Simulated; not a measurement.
## Structure relaxation of InGaSe2

Method: DFT PBEsol, scalar-relativistic, plane waves, PAW. Cutoff 420 eV, Γ-centred k mesh, Gaussian smearing, no spin polarisation in the final step.

The start is a database structure of InGaSe2, space group I4cm (No. 108).

```xyz
8
Lattice="-4.1218 4.1218 3.1565 4.1218 -4.1218 3.1565 4.1218 4.1218 -3.1565" Properties=species:S:1:pos:R:3 pbc="T T T"
In    0.0000    0.0000    2.5352
In    0.0000    0.0000    5.6917
Ga    0.0000    4.1218    1.5808
Ga    4.1218    0.0000    1.5808
Se   -1.3299    2.7920    3.1533
Se    5.4517    1.3299   -0.0031
Se    2.7920    1.3299    3.1533
Se    1.3299    2.7920   -0.0031
```

Steps on the 8×8×8 mesh (8 atoms). 7 of 8 steps are shown, and the free energy counts from the last. Trial steps that were taken back and renewals of the plane-wave basis can be among the rows.

| step | ΔF (meV/atom) | V (Å³/atom) | P (GPa) | largest force component (eV/Å) |
| --- | --- | --- | --- | --- |
| 1 | 20.9 | 26.81 | -2.49 | 0.138 |
| 2 | 5.7 | 24.98 | -0.22 | 0.079 |
| 3 | 3.5 | 24.77 | 0.11 | 0.058 |
| 4 | 0.4 | 24.82 | 0.04 | 0.029 |
| 5 | -0.1 | 24.79 | 0.07 | 0.009 |
| 6 | -0.3 | 24.81 | -0.06 | 0.014 |
| 8 | 0.0 | 24.80 | 0.00 | 0.000 |

A final relaxation ran on a 8×8×8 mesh. The relaxed crystal, I4/mcm (No. 140):

Space group I4/mcm (No. 140). a = 8.091 Å, b = 8.091 Å, c = 6.062 Å, α = 90.00°, β = 90.00°, γ = 90.00°
```json
{"atom": "In", "site": "4c", "symmetry": "4/m..", "x": "0.0000", "y": "0.0000", "z": "0.5000"}
{"atom": "Ga", "site": "4b", "symmetry": "-42m", "x": "0.0000", "y": "0.5000", "z": "0.2500"}
{"atom": "Se", "site": "8h", "symmetry": "m.2m", "x": "0.8351", "y": "0.3351", "z": "0.5000"}
```

```json
{
  "Volume per atom": "24.80 Å³",
  "Density": "5.73 g/cm³",
  "Energy over the elements": "-0.50 eV/atom",
  "Gap on the 8×8×8 mesh": "0 eV (a metal)"
}
```

The zero of energy is the elements' standard structures at the same level; no fitted shifts are applied.

The final run used a 8×8×8 mesh on its 8-atom cell and 0.10 eV smearing. For metals, differences of a few meV/atom aren't resolved.

A structure relaxed within its symmetry needn't be a true minimum.

Closed-shell ions balance this formula, so the missing gap can be the error of a semilocal functional.

Cost: 3 runs of about 14 core-minutes in all, on Arm Neoverse V2 (shared hosts).